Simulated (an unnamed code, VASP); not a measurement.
# CuNi: VASP and the unnamed code over several settings

```
Cu Ni
1.0
     1.23899    0.71533    4.07152
    -1.23899    0.71533    4.07152
     0.00000   -1.43066    4.07152
Cu Ni
1 1
Direct
  0.00000 0.00000 0.00000
  0.50000 0.50000 0.50000
```

The cell comes from a database or a generator and needn't be the stable form of this composition.

Single points on this cell with VASP 6.6.1 and the unnamed code. Each row is one pair of runs. Alike in all rows: spin: collinear, ferromagnetic start; k mesh: 12 × 12 × 12; the unnamed code's potentials, cutoff: unnamed-code PAW, 420 eV.

```tsv
level	smearing	VASP's potentials, cutoff	gap on the k mesh at the Fermi level (eV), VASP	gap on the k mesh at the Fermi level (eV), the unnamed code	pressure (GPa), VASP	pressure (GPa), the unnamed code	largest component of the traceless stress (GPa), VASP	largest component of the traceless stress (GPa), the unnamed code
PBE	fermi-dirac, width 0.05 eV	VASP PAW PBE potentials, release 64 (Cu, Ni), 520 eV	none	none	8.7	8.4	0.41	0.45
PBEsol	gaussian, width 0.05 eV	VASP PAW PBE potentials, release 64 (Cu_GW, Ni_GW), 550 eV	none	none	-2.7	-1.4	0.47	0.51
RPBE	gaussian, width 0.1 eV	VASP PAW PBE potentials, release 64 (Cu, Ni), 520 eV	none	none	14.4	14.0	0.42	0.47
```

Pressure (GPa): the two programs differ by at most 1.35; largest component of the traceless stress (GPa): the two programs differ by at most 0.046.

A gap of «none» marks a metal or a gap that the smearing closes.

Caveats: the PAW data sets were made with another functional, which shifts forces and pressure a little (VASP); the starting moments weren't kept (unnamed code); the PAW data sets come from PBE, with cores solved anew for the run's functional, which leaves a small shift of forces and pressure (unnamed code).

Wall times: PBEsol single point in the unnamed code, 15 s on 2 threads; RPBE single point in the unnamed code, 25 s on 2 threads; PBE single point in the unnamed code, 28 s on 2 threads. They ran on various Arm Neoverse and Intel Xeon processors. The times give a sense of scale, and aren't a controlled comparison. The hosts were shared, and the unnamed code was a development build.
